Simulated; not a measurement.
A crystal relaxed with r2SCAN in a PAW code has space group I4/mmm (No. 139) and a = 4.848 Å, c = 16.356 Å.

```csv
atom,site,x,y,z
Sr,4e,0.5000,0.5000,0.1732
Sr,4c,0.0000,0.5000,0.0000
Xx,4e,0.5000,0.5000,0.3640
O,2b,0.5000,0.5000,0.0000
```

r2SCAN gives an indirect gap of 1.56 eV, from Γ to M; the least direct gap is 1.63 eV at M. HSE06 gives an indirect gap of 1.85 eV, from Γ to M; the least direct gap is 1.92 eV at M. With PBE the valence top lies at Γ and the conduction bottom at M, 1.19 eV higher; the smallest vertical gap, at M, is 1.24 eV. Meshes: r2SCAN 8×8×8, HSE06 4×4×4, PBE 8×8×8.

Question: Which element is Xx?
A. Bi
B. Sb
C. N
D. As

Answer: D. Xx is As: Sr₄As₂O (I4/mmm) from a database structure. Around Sr lie 1 O at 2.83 Å and 5 As at 3.12–3.48 Å; around Sr lie 2 O at 2.42 Å and 4 As at 3.29 Å; around As lie 9 Sr at 3.12–3.48 Å; around O lie 6 Sr at 2.42–2.83 Å.

Calculated for a static, non-magnetic cell.

Spin-orbit coupling is left out.

Time and hardware: 6 timed runs behind this (inputs of 7 atoms) took 16 s to 3.4 min of wall time each (median 41 s), on 4 threads of Arm Neoverse V1. The hosts were shared with other jobs. The program was a development build.
